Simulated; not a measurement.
# YN (Fm-3m): notebook

The runs below take YN through relaxation of cell and atoms, with PBEsol.

All numbers are computed with an electronic-structure code; they aren't measurements. Logs are shortened: lines on timing, memory, paths and dates and some standing lists are left out, and cuts for length are marked.

## Step 1: Starting point

The structure is cubic, space group Fm-3m (No. 225). The conventional cell has a = 4.877 Å, b = 4.877 Å, c = 4.877 Å, α = 90.00°, β = 90.00°, γ = 90.00°. Around Y (site symmetry m-3m) lie 6 N at 2.44 Å. Around N (site symmetry m-3m) lie 6 Y at 2.44 Å.

## Step 2: Relaxation of cell and atoms, PBEsol

Input file input.yaml:

```yaml
crystal:
  lattice:
    - [0.0, 2.4385, 2.4385]
    - [2.4385, 0.0, 2.4385]
    - [2.4385, 2.4385, 0.0]
  atoms:
    - { symbol: "Y", position: [0.0, 0.0, 0.0] }
    - { symbol: "N", position: [0.5, 0.5, 0.5] }
kpoints:
  mp_grid: { grid: [9, 9, 9] }
scf:
  occupations: { method: fermi_dirac, width: 0.05 }
hamiltonian:
  xc: pbesol
  pseudopotentials: { kind: all_electron, lapw: { basis_error: 0.001 } }
output:
  forces: true
  stress: true
relax:
  f_tol: 0.01
  max_steps: 60
  cell: {}
```

Potentials or basis: all-electron LAPW, scalar-relativistic.

Started as:

```console
$ dft run input.yaml --threads 1 --pin off --max-ram 3072MiB --backend cpu --events-out ev --progress --plain --runs-dir out
```

The log of the run:

```text
Warning: RAYON_NUM_THREADS=1 ignored (pool sized by the plan → 1); use --threads N
The last accepted step is kept in <dir> (removed where the run ends without a failure and the disk answers)
LAPW: plane waves up to 8.261 Å⁻¹, error target 1.0e-3 eV per atom; small_component_spin mean_spin; N in spheres of 1.097 Å, 7 of its electrons in bands, Dirac shells []; Y in spheres of 1.269 Å, 29 of its electrons in bands, Dirac shells [] (how accurate: hamiltonian.pseudopotentials.lapw.basis_error, Limitations)
Engine: dft, aarch64-unknown-linux-gnu
Pseudopotentials: kind: all_electron
Pseudopotential: Y, LAPW, valence charge 29, lapw/all_electron/scalar/gaussian/Y, Koelling and Harmon's equation, gaussian nucleus
Pseudopotential: N, LAPW, valence charge 7, lapw/all_electron/scalar/gaussian/N, Koelling and Harmon's equation, gaussian nucleus
Functional definition: PBEsol
  exchange = pbesol_x
  correlation = pbesol_c
Crystal: 2 atoms, lattice volume = 29.000 Å³
Basis set: ecut = 260.00731215030424 eV, 283 PW (Γ), exchange–correlation at level 2
Bands: 22, of which v1, the nominal top of the filled ones, is band 18 counted from 1 (17 counted from 0)
Symmetry: 48 space group operations
Space group: Fm-3m (ITA 225), of the structure as read, at distance tolerance 3.1e-5 Å
k-points: 35 of 729
Non-local potential: Y, projectors of the file, none
Non-local potential: N, projectors of the file, none
Initial density: superposition of atomic densities (chi_scale 0.1, normalization cell, long waves kept (reshape's long-wave potential 0.00 eV rms))
Initial wavefunctions: plane waves of lowest kinetic energy (no species holds an atomic orbital)
Functional: x = pbesol(κ = 0.804, μ = 0.12345679012345678), c = pbesol(β = 0.046)
iter 1 solved again at ethr=1.44e-2 eV; its pass at ethr=1.00e-1 eV (dr2=5.19e0 eV) is discarded
SCF iter   1: F=—  HF=-93556.264702 eV  |F-HF|=—  |Δ(HF+E_count)|=         —  Δρ=1.09e-1  dr2=5.19e0  ethr=1.44e-2  ⟨swp⟩=2.0  Hψ=4942  notcnv=0
preconditioner: auto → none  [insulator: Δε(μ)=2.898 eV  Ē_g=17.661 eV  σ=0.050 eV  W_gap=1.00  n_scr=14 (ndim 8)  ℏωp=25.8 eV  f_vac=0.000  D(μ)=0.00/eV (n_scr^D=0)  ε∞_Penn≈3.1]
SCF iter   2: F=—  HF=-93555.969050 eV  |F-HF|=—  |Δ(HF+E_count)|=   2.96e-1  Δρ=8.87e-2  dr2=3.18e0  ethr=1.44e-2  ⟨swp⟩=3.0  Hψ=2253  notcnv=0
iter 3 solved again at ethr=5.06e-4 eV; its pass at ethr=8.83e-3 eV (dr2=1.82e-1 eV) is discarded
SCF iter   3: F=—  HF=-93554.077549 eV  |F-HF|=—  |Δ(HF+E_count)|=    1.89e0  Δρ=2.05e-2  dr2=1.83e-1  ethr=5.06e-4  ⟨swp⟩=2.0  Hψ=3741  notcnv=0
SCF iter   4: F=—  HF=-93554.252502 eV  |F-HF|=—  |Δ(HF+E_count)|=         —  Δρ=3.89e-2  dr2=6.95e-1  ethr=5.06e-4  ⟨swp⟩=3.0  Hψ=2529  notcnv=0
the basis was enlarged: its passes take 87.9 KiB over the memory plan, 1 of 1 planned eigensolver slots
SCF iter   5: F=—  HF=-93554.055451 eV  |F-HF|=—  |Δ(HF+E_count)|=   1.97e-1  Δρ=1.00e-2  dr2=4.61e-2  ethr=5.06e-4  ⟨swp⟩=2.1  Hψ=2177  notcnv=0
[... 25 lines left out ...]
preconditioner: auto → none  [insulator: Δε(μ)=0.137 eV  Ē_g=17.009 eV  σ=0.050 eV  W_gap=0.58  n_scr=14 (ndim 8)  ℏωp=26.0 eV  f_vac=0.000  D(μ)=0.08/eV (n_scr^D=0)  ε∞_Penn≈3.3]
SCF iter   2: F=—  HF=-93554.044279 eV  |F-HF|=—  |Δ(HF+E_count)|=   3.12e-5  Δρ=1.10e-4  dr2=3.49e-6  ethr=4.75e-8  ⟨swp⟩=2.0  Hψ=2207  notcnv=0
SCF iter   3: F=—  HF=-93554.044278 eV  |F-HF|=—  |Δ(HF+E_count)|=   1.70e-6  Δρ=6.04e-5  dr2=1.57e-6  ethr=9.69e-9  ⟨swp⟩=2.1  Hψ=2212  notcnv=0
iter 4 solved again at ethr=3.41e-10 eV; its pass at ethr=4.37e-9 eV (dr2=1.23e-7 eV) is discarded
SCF iter   4: F=—  HF=-93554.044277 eV  |F-HF|=—  |Δ(HF+E_count)|=   4.71e-7  Δρ=2.13e-5  dr2=1.23e-7  ethr=3.41e-10  ⟨swp⟩=2.0  Hψ=3809  notcnv=0
SCF iter   5: F=-93554.044277 eV  HF=-93554.044277 eV  |F-HF|=1.37e-8  |Δ(HF+E_count)|=   7.22e-8  Δρ=5.92e-6  dr2=6.91e-9  ethr=3.41e-10  ⟨swp⟩=2.0  Hψ=2207  notcnv=0
SCF 3 converged in 5 iterations: F = -93554.044277 eV  dr2 = 6.91e-9
relax step   3: F+E_penalty+E_count = -93554.04427707 eV  Δ(F+E_penalty+E_count) = -2.365e-3 eV  max|allowed force component| = 4.996e-30 eV/Å  Δτ_max = 0.0000 Å  P = -0.044 GPa  Ω = 28.647 Å³  (5 SCF iters, accepted)
iter 1 solved again at ethr=1.86e-11 eV; its pass at ethr=1.00e-1 eV (dr2=6.68e-9 eV) is discarded
SCF iter   1: F=—  HF=-93554.044281 eV  |F-HF|=—  |Δ(HF+E_count)|=         —  Δρ=5.82e-6  dr2=6.57e-9  ethr=1.86e-11  ⟨swp⟩=5.1  Hψ=4207  notcnv=0
preconditioner: auto → none  [insulator: Δε(μ)=0.136 eV  Ē_g=17.010 eV  σ=0.050 eV  W_gap=0.58  n_scr=14 (ndim 8)  ℏωp=26.0 eV  f_vac=0.000  D(μ)=0.08/eV (n_scr^D=0)  ε∞_Penn≈3.3]
SCF iter   2: F=-93554.044277 eV  HF=-93554.044277 eV  |F-HF|=1.70e-8  |Δ(HF+E_count)|=   3.72e-6  Δρ=5.32e-6  dr2=1.14e-8  ethr=1.83e-11  ⟨swp⟩=3.0  Hψ=2486  notcnv=0
SCF 4 converged in 2 iterations: F = -93554.044277 eV  dr2 = 1.14e-8
relax step   4: F+E_penalty+E_count = -93554.04427701 eV  Δ(F+E_penalty+E_count) = +5.768e-8 eV  max|allowed force component| = 4.602e-30 eV/Å  Δτ_max = 0.0000 Å  P = -0.046 GPa  Ω = 28.647 Å³  stress off target by 4.58e-2 GPa  SCF on the basis re-selected at this cell (its energy is not comparable with the rows above)  (2 SCF iters)
basis re-selected at this cell: Δ(F+E_penalty+E_count) = +5.768e-8 eV, ΔP = -0.002 GPa vs the last step (what re-selecting the basis moved, after the strain that the cell walked since its last selection, with what the two solves' SCF thresholds leave and, on support functions, any second-order correction that the steps lacked; it is no measure of the basis error at this ecutwfc). This SCF's stress stands 4.58e-2 GPa from its target on what of the cell is left free (relax.cell.stress_tol is 5.00e-2 GPa) and its largest allowed force component is 4.60e-30 eV/Å (relax.f_tol is 1.00e-2 eV/Å): within both
SCF converged after 2 iterations
Free energy (F): -93554.044277 eV
Harris-Foulkes:  -93554.044277 eV  (|F-HF|=1.70e-8)
Internal energy: -93554.043647 eV  (E = F + TS)
E sigma→0 (E₀):  -93554.043962 eV
Entropy (-TS):   -0.000630 eV (-0.315 meV/atom)
Fermi energy:    13.857336 eV
--- Per-component energies (eV) ---
  E_band       = -4314.807829
  E_kinetic    = 96420.002109
  E_xc         = -3114.412490
  E_electrostatic = -186859.633266  (all electrons and nuclei)
  E_smearing   = -0.000630  (= −TS)
  E_closure    = 0.000000  (closes the sum)
  E_atoms      = -93536.772624  (free atoms, spherical and without spin; not in F)
  Σ components = -93554.044277   (vs F -93554.044277, Δ=0.00e0)
  Basis errors (estimates in eV, not in F): energy 3.6e-4 per atom: plane waves 3.2e-4 (1.8e-4 summed), levels above the bands 1.2e-39, relativity 1.6e-8, radial functions 4.1e-5, core shells 3.8e-13; eigenvalues (radial functions only) 1.7e-6; not estimated: angular momenta, meshes, grids; target (lapw.basis_error) 1.0e-3; muffin-tin radii N 1.092 Å, Y 1.263 Å
--- Forces (eV/Å), atoms counted from 1 ---
  atom   1  Y     -0.00000000     0.00000000     0.00000000
  atom   2  N      0.00000000    -0.00000000     0.00000000
  max |Σ_I F_I| component: 4.21e-30 eV/Å
--- Stress (GPa, compression-positive) ---
       -0.045845      -0.000000      -0.000000
       -0.000000      -0.045845      -0.000000
       -0.000000      -0.000000      -0.045845
  P = ⅓ Tr σ = -0.0458 GPa (-0.458 kbar)
--- Relaxed structure (3 steps of the walk, 2 accepted, 1 SCFs on fresh bases) ---
  F+E_penalty+E_count = -93554.04427701 eV   max|allowed force component| = 4.602e-30 eV/Å   (the final SCF, on the basis selected at the relaxed cell)
  cell:  # Å, volume = 28.6473 Å³
    - [-2.038148813158236e-34, 2.428574442809591, 2.428574442809591]
    - [2.428574442809591, -6.369215041119487e-35, 2.428574442809591]
    - [2.428574442809591, 2.428574442809591, -4.7132191304284215e-34]
  atoms:
    - { symbol: Y, position: [5.144218046353373e-48, -5.144218046353373e-48, -7.576030213720423e-48] }
    - { symbol: N, position: [0.49999999999999994, 0.49999999999999994, 0.49999999999999994] }
```

Run time: 25 s. Hardware: 1 thread of Arm Neoverse N1, shared host; peak memory 0.28 GiB.

Results:

```yaml
Free_energy: -93554.0443 eV
Relaxed_volume: 14.32 Å³/atom
Relaxed_cell: a = 3.435 Å, b = 3.435 Å, c = 3.435 Å, α = 60.00°, β = 60.00°, γ = 60.00°
Space_group_after_relaxing_to_0.05_Å: Fm-3m (No. 225)
Energy_gained_by_relaxing: 1.2 meV/atom
Ionic_steps: 3
Pressure_after_relaxing: 0.0 GPa
```

Step by step:
| step | energy change (eV) | largest force (eV/Å) | volume (Å³) |
| --- | --- | --- | --- |
| 1 | 0.0000 | 0.0000 | 29.00 |
| 2 | -0.0024 | 0.0000 | 28.65 |
| 3 | -0.0024 | 0.0000 | 28.65 |

Final structure:
```xyz
2
Lattice="0.0000 2.4286 2.4286 2.4286 0.0000 2.4286 2.4286 2.4286 0.0000" Properties=species:S:1:pos:R:3 pbc="T T T"
Y     0.0000    0.0000    0.0000
N     2.4286    2.4286    2.4286
```

## Step 3: Relaxation of cell and atoms, PBEsol, target pressure 5 GPa, at which the enthalpy is minimised

Changes to input.yaml since step 2:

```diff
@@ -21,2 +21,2 @@
   max_steps: 60
-  cell: {}
+  cell: { p_target: 5 }
```

Potentials or basis: all-electron LAPW, scalar-relativistic.

Started as:

```console
$ dft run input.yaml --threads 1 --pin off --max-ram 3072MiB --backend cpu --events-out ev --progress --plain --runs-dir out
```

Run time: 32 s. Hardware: 1 thread of Arm Neoverse N1, shared host; peak memory 0.27 GiB.

The run converged. Its results:

```yaml
Free_energy: -93554.0324 eV
Relaxed_volume: 13.93 Å³/atom
Relaxed_cell: a = 3.403 Å, b = 3.403 Å, c = 3.403 Å, α = 60.00°, β = 60.00°, γ = 60.00°
Space_group_after_relaxing_to_0.05_Å: Fm-3m (No. 225)
Energy_change_on_relaxing_the_enthalpy_is_what_falls: +4.7 meV/atom
Ionic_steps: 4
Pressure_after_relaxing: 5.0 GPa
```

Step by step:
```csv
step,energy change (eV),largest force (eV/Å),volume (Å³)
1,0.0000,0.0000,29.00
2,0.0071,0.0000,27.94
3,0.0095,0.0000,27.86
4,0.0095,0.0000,27.86
```

Final structure:
```
Y N
1.0
     0.00000    2.40616    2.40616
     2.40616    0.00000    2.40616
     2.40616    2.40616    0.00000
Y N
1 1
Direct
  0.00000 0.00000 0.00000
  0.50000 0.50000 0.50000
```

## Step 4: Relaxation of cell and atoms, PBEsol, target pressure 10 GPa, at which the enthalpy is minimised

Changes to input.yaml since step 3:

```diff
@@ -21,2 +21,2 @@
   max_steps: 60
-  cell: { p_target: 5 }
+  cell: { p_target: 10 }
```

Potentials or basis: all-electron LAPW, scalar-relativistic.

Started as:

```console
$ dft run input.yaml --threads 1 --pin off --max-ram 3072MiB --backend cpu --events-out ev --progress --plain --runs-dir out
```

The log of the run:

```text
Warning: RAYON_NUM_THREADS=1 ignored (pool sized by the plan → 1); use --threads N
The last accepted step is kept in <dir> (removed where the run ends without a failure and the disk answers)
LAPW: plane waves up to 8.261 Å⁻¹, error target 1.0e-3 eV per atom; small_component_spin mean_spin; N in spheres of 1.097 Å, 7 of its electrons in bands, Dirac shells []; Y in spheres of 1.269 Å, 29 of its electrons in bands, Dirac shells [] (how accurate: hamiltonian.pseudopotentials.lapw.basis_error, Limitations)
Engine: dft, aarch64-unknown-linux-gnu
Pseudopotentials: kind: all_electron
Pseudopotential: Y, LAPW, valence charge 29, lapw/all_electron/scalar/gaussian/Y, Koelling and Harmon's equation, gaussian nucleus
Pseudopotential: N, LAPW, valence charge 7, lapw/all_electron/scalar/gaussian/N, Koelling and Harmon's equation, gaussian nucleus
Functional definition: PBEsol
  exchange = pbesol_x
  correlation = pbesol_c
Crystal: 2 atoms, lattice volume = 29.000 Å³
Basis set: ecut = 260.00731215030424 eV, 283 PW (Γ), exchange–correlation at level 2
Bands: 22, of which v1, the nominal top of the filled ones, is band 18 counted from 1 (17 counted from 0)
Symmetry: 48 space group operations
Space group: Fm-3m (ITA 225), of the structure as read, at distance tolerance 3.1e-5 Å
k-points: 35 of 729
Non-local potential: Y, projectors of the file, none
[... 88 lines left out ...]
  E_atoms      = -93536.772624  (free atoms, spherical and without spin; not in F)
  Σ components = -93554.000646   (vs F -93554.000646, Δ=0.00e0)
  Basis errors (estimates in eV, not in F): energy 3.6e-4 per atom: plane waves 3.3e-4 (1.8e-4 summed), levels above the bands 1.7e-44, relativity 1.7e-8, radial functions 3.8e-5, core shells 3.8e-13; eigenvalues (radial functions only) 1.8e-6; not estimated: angular momenta, meshes, grids; target (lapw.basis_error) 1.0e-3; muffin-tin radii N 1.073 Å, Y 1.241 Å
--- Forces (eV/Å), atoms counted from 1 ---
  atom   1  Y     -0.00000000     0.00000000    -0.00000000
  atom   2  N      0.00000000    -0.00000000     0.00000000
  max |Σ_I F_I| component: 8.02e-30 eV/Å
--- Stress (GPa, compression-positive) ---
       10.002088      -0.000000      -0.000000
       -0.000000      10.002088      -0.000000
       -0.000000      -0.000000      10.002088
  P = ⅓ Tr σ = 10.0021 GPa (100.021 kbar)
--- Relaxed structure (5 steps of the walk, 4 accepted, 1 SCFs on fresh bases) ---
  F+E_penalty+E_count = -93554.00064587 eV   max|allowed force component| = 7.297e-30 eV/Å   (the final SCF, on the basis selected at the relaxed cell)
  cell:  # Å, volume = 27.1771 Å³
    - [7.104928150449248e-42, 2.3862957559547016, 2.386295755954701]
    - [2.3862957559547016, -1.783380282562738e-34, 2.386295755954701]
    - [2.3862957559547016, 2.3862957559547016, -1.5031347497041993e-33]
  atoms:
    - { symbol: Y, position: [5.821588803309282e-48, -5.260401380070732e-48, -6.805128219558095e-48] }
    - { symbol: N, position: [0.49999999999999994, 0.49999999999999994, 0.5] }
```

Run time: 35 s. Hardware: 1 thread of Arm Neoverse N1, shared host; peak memory 0.27 GiB.

What came out:

- Free energy: -93554.0006 eV
- Relaxed volume: 13.59 Å³/atom
- Relaxed cell: a = 3.375 Å, b = 3.375 Å, c = 3.375 Å, α = 60.00°, β = 60.00°, γ = 60.00°
- Space group after relaxing (to 0.05 Å): Fm-3m (No. 225)
- Energy change on relaxing (the enthalpy is what falls): +20.6 meV/atom
- Ionic steps: 5
- Pressure after relaxing: 10.0 GPa

The path:
```tsv
step	energy change (eV)	largest force (eV/Å)	volume (Å³)
1	0.0000	0.0000	29.00
2	0.0285	0.0000	27.40
3	0.0427	0.0000	27.15
4	0.0413	0.0000	27.18
5	0.0413	0.0000	27.18
```

Final structure:
```
CELL_PARAMETERS angstrom
0.00000 2.38630 2.38630
2.38630 0.00000 2.38630
2.38630 2.38630 0.00000
ATOMIC_POSITIONS crystal
Y 0.00000 0.00000 0.00000
N 0.50000 0.50000 0.50000
```

## Step 5: Relaxation of cell and atoms, PBEsol, target pressure 20 GPa, at which the enthalpy is minimised

Changes to input.yaml since step 4:

```diff
@@ -21,2 +21,2 @@
   max_steps: 60
-  cell: { p_target: 10 }
+  cell: { p_target: 20 }
```

Started as:

```console
$ dft run input.yaml --threads 1 --pin off --max-ram 3072MiB --backend cpu --events-out ev --progress --plain --runs-dir out
```

Run time: 35 s. Hardware: 1 thread of Arm Neoverse N1, shared host; peak memory 0.27 GiB.

Results (log left out):

| Property | Result |
| --- | --- |
| Free energy | -93553.8939 eV |
| Relaxed volume | 13.01 Å³/atom |
| Relaxed cell | a = 3.326 Å, b = 3.326 Å, c = 3.326 Å, α = 60.00°, β = 60.00°, γ = 60.00° |
| Space group after relaxing (to 0.05 Å) | Fm-3m (No. 225) |
| Energy change on relaxing (the enthalpy is what falls) | +74.0 meV/atom |
| Ionic steps | 6 |
| Pressure after relaxing | 20.0 GPa |

Step by step:
| step | energy change (eV) | largest force (eV/Å) | volume (Å³) |
| --- | --- | --- | --- |
| 1 | 0.0000 | 0.0000 | 29.00 |
| 2 | 0.3188 | 0.0000 | 24.95 |
| 3 | 0.1276 | 0.0000 | 26.19 |
| 4 | 0.1469 | 0.0000 | 26.03 |
| 5 | 0.1480 | 0.0000 | 26.02 |
| 6 | 0.1480 | 0.0000 | 26.02 |

Final structure:
```
Y N
1.0
     0.00000    2.35203    2.35203
     2.35203    0.00000    2.35203
     2.35203    2.35203    0.00000
Y N
1 1
Direct
  0.00000 0.00000 0.00000
  0.50000 0.50000 0.50000
```

## Step 6: The runs side by side

| cell | pressure (GPa) |
| --- | --- |
| relaxed | 0.0 |
| relaxed to 5 GPa | 5.0 |
| relaxed to 10 GPa | 10.0 |
| relaxed to 20 GPa | 20.0 |

Alike in all rows: task relaxation of cell and atoms; level PBEsol; potentials or basis all-electron LAPW, scalar-relativistic; no spin polarisation; k mesh 9 × 9 × 9; smearing fermi-dirac 0.05 eV; basis error allowed 0.001 eV/atom.

Compare energies only between runs with the same functional and basis.
